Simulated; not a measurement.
## NbAs: the effect of functional

The system is NbAs.

```
Nb As
1.0
    -1.69062    1.69062    5.72078
     1.69062   -1.69062    5.72078
     1.69062    1.69062   -5.72078
Nb As
2 2
Direct
  0.50000 0.00000 0.50000
  0.75000 0.75000 0.00000
  0.91600 0.41600 0.50000
  0.16600 0.16600 0.00000
```

The cell isn't the ideal one: volume scaled by 0.94.

Alike in all runs:

| Item | Value |
| --- | --- |
| Program | unnamed code |
| Task | single point |
| Potentials or basis | all-electron LAPW, scalar-relativistic |
| Basis error allowed | 0.002 eV/atom |
| k mesh | 11 × 11 × 11 |
| Occupations | fermi-dirac, width 0.05 eV |
| Spin | no spin polarisation |

| functional | cutoff | gap on the mesh (eV) | pressure (GPa) | largest force (eV/Å) |
| --- | --- | --- | --- | --- |
| LDA | 258 eV (chosen from the basis error) | 0.03 | 6.0 | 0.36 |
| PBEsol | 259 eV (chosen from the basis error) | ? | ? | ? |
| r2SCAN | 259 eV (chosen from the basis error) | none | 14.7 | 0.37 |

What does the run with functional PBEsol give?

gap on the mesh 0.03 eV; pressure 9.6 GPa; largest force 0.37 eV/Å.

Caveats: an odd mesh through Γ misses points on the zone boundary, where band edges often lie (some runs).

A gap of «none» marks a metal or a gap under the smearing width.

Wall time of the runs with 4 atoms in the input: LDA single point, 2.4 min; r2SCAN single point, 2.5 min; PBEsol single point, 2.6 min. They ran on 2 threads of AMD EPYC 7R43 (Zen 3). This isn't a like-for-like benchmark. The hosts were shared with other jobs. The program was a development build.
